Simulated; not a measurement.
**ZrHg3: equation of state with PBE**

Crystal: ZrHg3.

```
Hg Zr
1.0
     4.36520    0.00000    0.00000
     0.00000    4.36520    0.00000
     0.00000    0.00000    4.36520
Hg Zr
3 1
Direct
  0.50000 0.50000 0.00000
  0.50000 0.00000 0.50000
  0.00000 0.50000 0.50000
  0.00000 0.00000 0.00000
```

```
Program             : unnamed code
Task                : equation of state
Functional          : PBE
Potentials or basis : built-in PAW
Cutoff              : 420 eV
Density cutoff      : 1680 eV
k mesh              : 6 × 6 × 6
Occupations         : fermi-dirac, width 0.05 eV
Spin                : no spin polarisation
```

The equilibrium volume is 21.98 Å³/atom (rough: see the caveat) and the bulk modulus is 83 GPa (rough).

Energy against volume, from the lowest point:
| volume (Å³/atom) | energy (meV/atom) |
| --- | --- |
| 19.547 | 90.38 |
| 19.963 | 59.41 |
| 20.379 | 35.83 |
| 20.795 | 18.81 |
| 21.211 | 7.61 |
| 21.626 | 1.52 |
| 22.042 | 0.00 |

All runs of the series together: 15 s on 2 threads of Arm Neoverse V1, with other jobs on the host.

Caveat: the minimum lies near or beyond the end of the volumes run. Spin-orbit coupling is left out, which matters for the levels of Hg.
